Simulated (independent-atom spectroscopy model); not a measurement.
**La₃AgSnS₇: ion backscattering**

Material: La₃AgSnS₇, density 4.994 g/cm³ (from a DFT-relaxed cell). Simulated ion backscattering from a thin film (Rutherford cross sections with L'Ecuyer screening, mean atomic weights, no energy loss or resonances); ideal resolution, and atoms about as light as the ion give no peak.

Input settings:

```yaml
task: "rbs"
elements: ["La", "Ag", "Sn", "S"]
counts: [3, 1, 1, 7]
density: 4.994   # g/cm^3
ion: "Li"
ion_energy: 2.0   # MeV
scattering_angle: 170   # deg
```

Conditions: 2 MeV ⁷Li ions, scattering angle 170°.

```csv
energy (keV),assignment,relative intensity,kinematic factor,cross section (b/sr)
827,S,17.0,0.4135,0.686
1544,Ag,22.7,0.7722,6.40
1581,Sn,25.7,0.7907,7.25
1636,La,100.0,0.8182,9.41
```

Question: How do the shares of the listed intensity compare with the atomic fractions?

Answer: La: 60.5 % of the intensity, 25.0 % of the atoms; Sn: 15.5 % of the intensity, 8.3 % of the atoms; Ag: 13.7 % of the intensity, 8.3 % of the atoms; S: 10.3 % of the intensity, 58.3 % of the atoms. The Rutherford cross section grows roughly as Z².
